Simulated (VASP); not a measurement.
The system is Ce2O3.

```
Ce O
1.0
     3.87098    0.00000    0.00000
    -1.93549    3.35237    0.00000
     0.00000    0.00000    5.89577
Ce O
2 3
Direct
  0.33333 0.66667 0.23869
  0.66667 0.33333 0.76131
  0.00000 0.00000 0.00000
  0.33333 0.66667 0.64889
  0.66667 0.33333 0.35111
```

The cell is a database's computed one.

| Item | Value |
| --- | --- |
| Program | VASP 6.6.1 |
| Task | single point |
| Functional | PBE |
| Potentials or basis | VASP PAW PBE potentials, release 64 (Ce, O) |
| Cutoff | 520 eV |
| k mesh | 8 × 8 × 5 |
| Occupations | fermi-dirac, width 0.05 eV |
| Spin | collinear spin, ferromagnetic start |
| Starting moments | [1.0, 1.0, 0.0, 0.0, 0.0] μB |

On this cell: pressure 0.1 GPa; largest force 0.356 eV/Å; net moment 2.00 μB per cell; site moments Ce +0.92; O -0.04, -0.02 μB; band gap on the k mesh none (metal or under the smearing width).

The same run follows on a disturbed copy (atoms moved at random, drawn with an rms of 0.05 Å):

```xyz
5
Lattice="3.8710 0.0000 0.0000 -1.9355 3.3524 0.0000 0.0000 0.0000 5.8958" Properties=species:S:1:pos:R:3 pbc="T T T"
Ce   -0.0160    2.2447    1.3701
Ce    1.9144    1.1634    4.4993
O    -0.0622   -0.0133   -0.0329
O    -0.0183    2.2681    3.8393
O     1.9633    1.1598    2.0372
```

What changes?

The energy (extrapolated to zero smearing) moves by +9.8 meV/atom; pressure 0.0 GPa; largest force 0.660 eV/Å; net moment 2.00 μB per cell; site moments Ce +0.93, +0.91; O -0.04, -0.02 μB; band gap on the k mesh none (metal or under the smearing width).

Forces in eV/Å, atoms in the order of the input:
```
Ce   0.157  0.158  0.622
Ce   0.047 -0.094 -0.636
O    0.198  0.165  0.103
O   -0.021 -0.025 -0.202
O   -0.381 -0.203  0.112
```

Stress tensor (GPa, compression positive):
```
-0.01  0.41 -0.09
 0.41 -0.92 -0.25
-0.09 -0.25  0.82
```

Caveats: the magnetic or orbital state may not be the lowest; spin-orbit coupling is left out, which moves the levels of the heavy elements; without U or exact exchange the f levels are misplaced, which can close gaps and shift moments and volumes.

Cost: of two timed runs behind this (PBE single point; inputs of 5 atoms), the shorter took 2.7 min of wall time and the longer 12 min, on one MPI rank of Intel Xeon 6975P-C (Granite Rapids). Launch command: `mpirun -np 1 vasp_std > vasp.out`. The hosts were shared with other jobs.
